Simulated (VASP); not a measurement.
# SnS2 (P-3m1) in VASP: single point with B3LYP

Aim: the single point of SnS2 with B3LYP.

Everything below comes from runs of VASP 6.6.1. Logs are shortened: lines on timing, memory, paths and dates and some standing lists are left out, and cuts for length are marked.

### Step 1. The cell of the first run

Symmetry: P-3m1, No. 164, trigonal system. Conventional cell: a = 3.646 Å, b = 3.646 Å, c = 5.893 Å, α = 90.00°, β = 90.00°, γ = 120.00°. Within 3.4 Å of Sn (site symmetry -3m) lie 6 S at 2.57 Å. Within 3.4 Å of S (site symmetry 3m) lie 3 Sn at 2.57 Å.

### Step 2. Single point, B3LYP

POSCAR reads:

```
SnS2
1.0
    3.6455998776      0.0000000000      0.0000000000
   -1.8227999388      3.1571821060      0.0000000000
    0.0000000000      0.0000000000      5.8934000000
Sn S
1 2
Direct
    0.0000000000      0.0000000000      0.0000000000
    0.3333333333      0.6666666667      0.2501292626
    0.6666666667      0.3333333333      0.7498707374
```

INCAR.step1 reads:

```
SYSTEM = SnS2
  ALGO = Normal
  EDIFF = 1E-5
  ENCUT = 400
  GGA = PE
  GGA_COMPAT = .FALSE.
  ISIF = 2
  ISMEAR = 0
  LASPH = .TRUE.
  LREAL = .FALSE.
  LUSENCCL = .FALSE.
  LWAVE = .TRUE.
  NBANDS = 20
  NELM = 120
  PREC = Accurate
  SIGMA = 0.02
```

INCAR.step2 reads:

```
SYSTEM = SnS2
  AEXX = 0.2
  AGGAC = 0.81
  AGGAX = 0.72
  ALDAC = 0.19
  ALGO = Normal
  EDIFF = 1E-6
  ENCUT = 400
  GGA = B3
  GGA_COMPAT = .FALSE.
  ISIF = 2
  ISMEAR = 0
  ISTART = 1
  LASPH = .TRUE.
  LCHARG = .TRUE.
  LELF = .TRUE.
  LHFCALC = .TRUE.
  LREAL = .FALSE.
  LUSENCCL = .FALSE.
  LVHAR = .TRUE.
  LWAVE = .FALSE.
  NBANDS = 20
  NELM = 120
  PREC = Accurate
  PRECFOCK = Normal
  SIGMA = 0.02
```

KPOINTS reads:

```
k-points
0
G
  6 6 4
  0 0 0
```

Potentials or basis: VASP PAW PBE potentials, release 64 (Sn_d, S).

The run is started by

```sh
> cat potpaw_PBE.64/Sn_d/POTCAR potpaw_PBE.64/S/POTCAR > POTCAR
> cp INCAR.step1 INCAR
> mpirun -np 1 vasp_std > vasp.out
> cp INCAR.step2 INCAR
> mpirun -np 1 vasp_std > vasp.out
```

OUTCAR:

```text
SYSTEM = SnS2
   AEXX = 0.2
   EDIFF = 1E-6
   ENCUT = 400
   GGA = B3
   ISIF = 2
   ISMEAR = 0
   ISTART = 1
   LASPH = .TRUE.
   LHFCALC = .TRUE.
   LREAL = .FALSE.
   NELM = 120
   PREC = Accurate
   PRECFOCK = Normal

 ion  position               nearest neighbor table
   1  0.000  0.000  0.000-   2 2.57   3 2.57   2 2.57   3 2.57   3 2.57   2 2.57
   2  0.333  0.667  0.250-   1 2.57   1 2.57   1 2.57
   3  0.667  0.333  0.750-   1 2.57   1 2.57   1 2.57

  LATTYP: Found a hexagonal cell.
 ALAT       =     3.6455998776
 C/A-ratio  =     1.6165789439

  Lattice vectors:

 A1 = (   3.6455998776,   0.0000000000,   0.0000000000)
 A2 = (  -1.8227999388,   3.1571821060,   0.0000000000)
 A3 = (   0.0000000000,   0.0000000000,   5.8934000000)

Analysis of symmetry for initial positions (statically):
=====================================================================
 Subroutine PRICEL returns:
 Original cell was already a primitive cell.

 Routine SETGRP: Setting up the symmetry group for a
 hexagonal supercell.

 Subroutine GETGRP returns: Found 12 space group operations
 (whereof 12 operations were pure point group operations)
 out of a pool of 24 trial point group operations.

The static configuration has the point symmetry D_3d.

Analysis of symmetry for dynamics (positions and initial velocities):
=====================================================================
 Subroutine PRICEL returns:
 Original cell was already a primitive cell.

 Routine SETGRP: Setting up the symmetry group for a
 hexagonal supercell.

 Subroutine GETGRP returns: Found 12 space group operations
 (whereof 12 operations were pure point group operations)
 out of a pool of 24 trial point group operations.

The dynamic configuration has the point symmetry D_3d.

 Subroutine INISYM returns: Found 12 space group operations
 (whereof 12 operations are pure point group operations),
 and found     1 'primitive' translations

----------------------------------------------------------------------------------------

                                     Primitive cell

  volume of cell :      67.8320

  direct lattice vectors                    reciprocal lattice vectors
     3.645599878  0.000000000  0.000000000     0.274303279  0.158369072 -0.000000000
    -1.822799939  3.157182106  0.000000000     0.000000000  0.316738144  0.000000000
     0.000000000  0.000000000  5.893400000     0.000000000 -0.000000000  0.169681338

  length of vectors
     3.645599878  3.645599878  5.893400000     0.316738144  0.316738144  0.169681338

  position of ions in fractional coordinates (direct lattice)
     0.000000000  0.000000000  0.000000000
     0.333333333  0.666666667  0.250129263
     0.666666667  0.333333333  0.749870737

  ion indices of the primitive-cell ions
   primitive index   ion index
                 1           1
                 2           2
                 3           3

----------------------------------------------------------------------------------------

 KPOINTS: k-points

Automatic generation of k-mesh.
 Grid dimensions read from file:
 generate k-points for:    6    6    4

 Generating k-lattice:

  Cartesian coordinates                     Fractional coordinates (reciprocal lattice)
     0.045717213  0.026394845 -0.000000000     0.166666667  0.000000000  0.000000000
     0.000000000  0.052789691  0.000000000     0.000000000  0.166666667  0.000000000
     0.000000000 -0.000000000  0.042420335     0.000000000  0.000000000  0.250000000

  Length of vectors
     0.052789691  0.052789691  0.042420335

  Shift w.r.t. Gamma in fractional coordinates (k-lattice)
     0.000000000  0.000000000  0.000000000

 Subroutine IBZKPT returns following result:
 ===========================================

 Found     24 irreducible k-points:

 Following reciprocal coordinates:
            Coordinates               Weight
  0.000000  0.000000  0.000000      1.000000
  0.166667  0.000000  0.000000      6.000000
  0.333333  0.000000  0.000000      6.000000
  0.500000  0.000000  0.000000      3.000000
  0.166667  0.166667  0.000000      6.000000
  0.333333  0.166667  0.000000     12.000000
[... 16 lines left out ...]
  0.333333  0.166667  0.500000     12.000000
  0.333333  0.333333  0.500000      2.000000
   k-points           NKPTS =     24   k-points in BZ     NKDIM =    144   number of bands    NBANDS=     20
   number of dos      NEDOS =    301   number of ions     NIONS =      3
   total plane-waves  NPLWV =  23040
   dimension x,y,z NGX =    24 NGY =   24 NGZ =   40
   dimension x,y,z NGXF=    48 NGYF=   48 NGZF=   80
   ions per type =               1   2
   NGX,Y,Z   is equivalent  to a cutoff of  10.94, 10.94, 11.28 a.u.
   NGXF,Y,Z  is equivalent  to a cutoff of  21.89, 21.89, 22.57 a.u.
 SYSTEM =  SnS2
   PREC   = accura    normal or accurate (medium, high low for compatibility)
   ISTART =      1    job   : 0-new  1-cont  2-samecut
   ICHARG =      0    charge: 1-file 2-atom 10-const
   ISPIN  =      1    spin polarized calculation?
   LNONCOLLINEAR =      F non collinear calculations
   LSORBIT =      F    spin-orbit coupling
   LASPH  =      T    aspherical Exc in radial PAW
   ENCUT  =  400.0 eV  29.40 Ry    5.42 a.u.   5.95  5.95  9.61*2*pi/ulx,y,z
   NELM   =    120;   NELMIN=  2; NELMDL=  0     # of ELM steps
   EDIFF  = 0.1E-05   stopping-criterion for ELM
   LREAL  =      F    real-space projection
   EDIFFG = 0.1E-04   stopping-criterion for IOM
   NSW    =      0    number of steps for IOM
   IBRION =     -1    ionic relax: 0-MD 1-quasi-New 2-CG
   NFREE  =      0    steps in history (QN), initial steepest desc. (CG)
   ISIF   =      2    stress and relaxation
   ISYM   =      3    0-nonsym 1-usesym 2-fastsym
   POTIM  = 0.5000    time-step for ionic-motion
   TEBEG  =    0.0;   TEEND  =   0.0 temperature during run
   PSTRESS=    0.0 pullay stress
   NELECT =      26.0000    total number of electrons
   NUPDOWN=      -1.0000    fix difference up-down
   EMIN   =  10.00;   EMAX   =-10.00  energy-range for DOS
   EFERMI =   0.00;   METHOD = LEGACY
   ISMEAR =     0;   SIGMA  =   0.02  broadening in eV -4-tet -1-fermi 0-gaus
   EFERMI_NEDOS =   21; number of points for ismear=-14 and -15
   IALGO  =     38    algorithm
   IMIX   =      1    mixing-type and parameters
     AMIX     =   0.40;   BMIX     =  1.00
     AMIX_MAG =   1.60;   BMIX_MAG =  1.00
  volume/ion in A,a.u.               =      22.61       152.58
  Fermi-wavevector in a.u.,A,eV,Ry     =   1.189199  2.247260 19.241272  1.414194
  Thomas-Fermi vector in A             =   2.325311
   LORBIT       =      0    0 simple, 1 ext, 2 COOP (PROOUT), +10 PAW based schemes
   GGA     = B3    functional components
   LHFCALC =     T    Hartree Fock is set to
   PRECFOCK=normal    Normal, Fast or Accurate (Low or Medium for compatibility)
   ENCUT4O =  -1.0   cutoff for four orbital integrals eV
   NKREDX  =     1    reduce k-point grid by
   NKREDY  =     1    reduce k-point grid by
   NKREDZ  =     1    reduce k-point grid by
   AEXX    =    0.2000 exact exchange contribution
   HFSCREEN=    0.0000 screening length (either q_TF or 0.3 A-1)
   HFSCREENC=   0.0000 screening length for correlation (either q_TF or 0.3 A-1)
   ENCUTFOCK=  -1.0 apply spherical cutoff to Coloumb kernel
   IVDW    =     0    specifies the selected vdW correction
   LEPSILON=     F    determine dielectric tensor
   LRPA    =     F    only Hartree local field effects (RPA)
 non-spin polarized calculation
 Gauss-broadening in eV      SIGMA  =   0.02
  energy-cutoff  :      400.00
  volume of cell :       67.83
 maximum number of plane-waves:      1272
  NGX = 18; NGY = 18; NGZ = 30

 number of electron      25.9999998 magnetization

 Free energy of the ion-electron system (eV)
  ---------------------------------------------------
  ext. energy  EPLUGINS =         0.00000000
  ---------------------------------------------------
  free energy    TOTEN  =       -15.14781886 eV

  energy without entropy =      -15.14781886  energy(sigma->0) =      -15.14781886

 E-fermi :   4.1970     XC(G=0):  -7.6876

 val. band max:        4.0521085407   @ k =   0.0000   0.0000   0.0000
 cond. band min:       6.7872012001   @ k =   0.5000   0.0000   0.2500
 fundamental gap:      2.7350926594
 Fermi energy:         4.1970203222

 k-point     1 :       0.0000    0.0000    0.0000
  band No.  band energies     occupation
      1     -18.4932      2.00000
      2     -18.4932      2.00000
      3     -18.4188      2.00000
      4     -18.3994      2.00000
      5     -18.3994      2.00000
      6     -10.8099      2.00000
[... 12 lines left out ...]
     19      15.3822      0.00000
     20      15.3822      0.00000

 k-point     2 :       0.1667    0.0000    0.0000
  band No.  band energies     occupation
      1     -18.5130      2.00000
      2     -18.4801      2.00000
      3     -18.4119      2.00000
      4     -18.4030      2.00000
      5     -18.3959      2.00000
      6     -10.4822      2.00000
[... 12 lines left out ...]
     19      14.7357      0.00000
     20      15.6672      0.00000

 k-point     3 :       0.3333    0.0000    0.0000
  band No.  band energies     occupation
      1     -18.5570      2.00000
      2     -18.4639      2.00000
      3     -18.4276      2.00000
      4     -18.3787      2.00000
      5     -18.3761      2.00000
      6      -9.5922      2.00000
[... 12 lines left out ...]
     19      15.1893      0.00000
     20      16.2172      0.00000

 k-point     4 :       0.5000    0.0000    0.0000
  band No.  band energies     occupation
      1     -18.5798      2.00000
      2     -18.4607      2.00000
      3     -18.4354      2.00000
      4     -18.3649      2.00000
      5     -18.3619      2.00000
      6      -8.7912      2.00000
[... 12 lines left out ...]
     19      16.2321      0.00000
     20      16.8397      0.00000

 k-point     5 :       0.1667    0.1667    0.0000
  band No.  band energies     occupation
      1     -18.5357      2.00000
      2     -18.4763      2.00000
      3     -18.4159      2.00000
      4     -18.3999      2.00000
      5     -18.3760      2.00000
      6      -9.8658      2.00000
[... 12 lines left out ...]
     19      13.3649      0.00000
     20      16.5530      0.00000

 k-point     6 :       0.3333    0.1667    0.0000
  band No.  band energies     occupation
      1     -18.5572      2.00000
      2     -18.4796      2.00000
      3     -18.4222      2.00000
      4     -18.3821      2.00000
      5     -18.3627      2.00000
      6      -8.8881      2.00000
[... 12 lines left out ...]
     19      14.8291      0.00000
     20      16.3190      0.00000

 k-point     7 :       0.3333    0.3333    0.0000
  band No.  band energies     occupation
      1     -18.5214      2.00000
      2     -18.5214      2.00000
      3     -18.3974      2.00000
      4     -18.3974      2.00000
      5     -18.3670      2.00000
      6      -8.2009      2.00000
[... 12 lines left out ...]
     19      14.7405      0.00000
     20      14.7405      0.00000
[... 277 lines left out ...]
 k-point    20 :       0.3333    0.0000    0.5000
  band No.  band energies     occupation
      1     -18.5572      2.00000
      2     -18.4639      2.00000
      3     -18.4277      2.00000
      4     -18.3787      2.00000
      5     -18.3759      2.00000
      6      -9.4280      2.00000
[... 12 lines left out ...]
     19      15.9646      0.00000
     20      16.4152      0.00000

 k-point    21 :       0.5000    0.0000    0.5000
  band No.  band energies     occupation
      1     -18.5801      2.00000
      2     -18.4607      2.00000
      3     -18.4355      2.00000
      4     -18.3649      2.00000
      5     -18.3617      2.00000
      6      -8.6814      2.00000
[... 12 lines left out ...]
     19      16.5080      0.00000
     20      17.4546      0.00000

 k-point    22 :       0.1667    0.1667    0.5000
  band No.  band energies     occupation
      1     -18.5359      2.00000
      2     -18.4764      2.00000
      3     -18.4160      2.00000
      4     -18.3998      2.00000
      5     -18.3759      2.00000
      6      -9.6920      2.00000
[... 12 lines left out ...]
     19      14.4446      0.00000
     20      15.5289      0.00000

 k-point    23 :       0.3333    0.1667    0.5000
  band No.  band energies     occupation
      1     -18.5575      2.00000
      2     -18.4797      2.00000
      3     -18.4223      2.00000
      4     -18.3820      2.00000
      5     -18.3625      2.00000
      6      -8.7654      2.00000
[... 12 lines left out ...]
     19      14.9419      0.00000
     20      16.1393      0.00000

 k-point    24 :       0.3333    0.3333    0.5000
  band No.  band energies     occupation
      1     -18.5217      2.00000
      2     -18.5217      2.00000
      3     -18.3974      2.00000
      4     -18.3974      2.00000
      5     -18.3668      2.00000
      6      -8.1816      2.00000
[... 12 lines left out ...]
     19      15.4765      0.00000
     20      15.5107      0.00000

------------------------ aborting loop because EDIFF is reached ----------------------------------------

  FORCE on cell =-STRESS in cart. coord.  units (eV):
  Direction    XX          YY          ZZ          XY          YZ          ZX
  --------------------------------------------------------------------------------------
  -------------------------------------------------------------------------------------
  Total        2.1339262      2.1339262      1.1743099      0.0000000      0.0000000      0.0000000
  in kB       50.4028894     50.4028894     27.7369534      0.0000000      0.0000000      0.0000000
  external PRESSURE =      42.8475774 kB  Pullay stress =       0.0000000 kB

 VOLUME and BASIS-vectors are now :
 -----------------------------------------------------------------------------
  energy-cutoff  :      400.00
  volume of cell :       67.83
      direct lattice vectors                 reciprocal lattice vectors
     3.645599878  0.000000000  0.000000000     0.274303279  0.158369072 -0.000000000
    -1.822799939  3.157182106  0.000000000     0.000000000  0.316738144  0.000000000
     0.000000000  0.000000000  5.893400000     0.000000000 -0.000000000  0.169681338

 POSITION                                       TOTAL-FORCE (eV/Angst)
 -----------------------------------------------------------------------------------
      0.00000      0.00000      0.00000         0.000000      0.000000      0.000000
     -0.00000      2.10479      1.47411        -0.000000     -0.000000     -0.070876
      1.82280      1.05239      4.41929         0.000000      0.000000      0.070876
 -----------------------------------------------------------------------------------
    total drift:                                0.000000     -0.000000      0.000000

  FREE ENERGIE OF THE ION-ELECTRON SYSTEM (eV)
  ---------------------------------------------------
  free  energy   TOTEN  =       -15.1478188647 eV

  energy  without entropy=      -15.1478188647  energy(sigma->0) =      -15.14781886
```

Run time: 52 min. Hardware: 1 × NVIDIA H100 80GB with 1 thread of AMD EPYC 7R13 (Zen 3), shared host; peak memory 1.2 GiB.

Results:

| Item | Value |
| --- | --- |
| Free energy | -15.1478 eV |
| Pressure | 4.3 GPa |
| Largest force | 0.071 eV/Å |
| Band gap on the k mesh | 2.74 eV (least direct gap 3.14 eV) |

Forces on the atoms (eV/Å):
```
Sn   0.000  0.000  0.000
S    0.000  0.000 -0.071
S    0.000  0.000  0.071
```

Caveat: the cell stands under pressure; the PAW data sets were made with another functional, which shifts forces and pressure a little; spin-orbit coupling is left out, which moves the levels of the heavy elements; this functional lacks dispersion, which binds layers or chains, so the pressure and a relaxed spacing across them are unreliable. A k mesh can miss the band edges.
